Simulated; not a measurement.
**Defect calculation, host SnO₂**

The calculation used an electronic-structure code, DFT PBE, scalar-relativistic, plane waves, PAW. Run with 420 eV cutoff, 2×2×2 k-mesh, shifted by half a step, Gaussian smearing of 0.01 eV, collinear spin.

Host crystal, relaxed:

```xyz
6
Lattice="4.8265 0.0000 0.0000 0.0000 4.8284 0.0000 0.0000 0.0000 3.2382" Properties=species:S:1:pos:R:3 pbc="T T T"
Sn    2.4133    2.4142    1.6191
Sn    0.0000    0.0000    0.0000
O     1.4793    1.4807    0.0000
O     3.8926    0.9335    1.6191
O     0.9339    3.8949    1.6191
O     3.3472    3.3477    0.0000
```

Supercell of 48 atoms, rows in host cell vectors: 1 -1 -2; 1 1 2; -1 -1 2. Atoms relax at the host's cell, keeping the symmetry that the supercell leaves at the site. The cell is small, so energies carry finite-size errors of tenths of an eV. The host's Kohn–Sham gap is 0.68 eV. Atoms are taken from and returned to the elements' standard states. Charged cells are corrected for image charges with the computed static dielectric tensor (mean 13.0) and aligned with the host's potential at far atoms (alignment terms reach 0.33 eV; the program doubts the alignment in some charges, where it is up to 0.17 eV). No band-filling term is added, and the Fermi level counts from the host's valence band top.

The defect is a foreign atom on a Sn site at (0.500, 0.500, 0.500) of the host cell.

| charge | E_f at the valence band top (eV) | over the neutral state (eV) | moment (μB) | largest move (Å) | atoms near the site |
| --- | --- | --- | --- | --- | --- |
| +1 | 3.39 | -0.03 | 2.00 | 0.18 | 4 O at 1.92 Å, 2 O at 1.94 Å |
| 0 | 3.42 | 0.00 | 1.00 | 0.16 | 2 O at 1.93 Å, 4 O at 1.96 Å |
| -1 | 4.59 | 1.17 | 4.00 | 0.05 | 2 O at 2.04 Å, 4 O at 2.05 Å |

Among the charges computed the stable one is +1 at the valence band top, changing to 0 at 0.03 eV.

(1) Which element is it? Judge by the nearest distance in charge 0 and covalent radii.
A. Rh
B. Ca
C. Ru
D. Co
E. Ag

## Answers

(1) D. The nearest neighbour is O at 1.93 Å, and the summed covalent radii with O are 2.11 Å for Ag, 2.42 Å for Ca, 1.92 Å for Co, 2.08 Å for Rh, 2.12 Å for Ru, so Co fits best. Bonds can miss such sums by a tenth of an ångström or more.

Time and hardware: 7 of the runs behind this (inputs of 2 to 48 atoms) took 6.6 s to 6.5 min of wall time each (median 45 s), on 1 to 4 threads of Arm Neoverse V1 (where recorded). Among them: PBE single point, 14 s on 4 threads; PBE relaxation (3 runs), 4.8 to 6.5 min each on 4 threads. Launch command of the longest: `dft run input.yaml --threads 4 --pin off --max-ram 6144MiB --backend cpu --events-out ev --progress --plain --runs-dir out`. Each time covers all that its run computed. Some machines were shared, so the times are rough. The program was a development build.
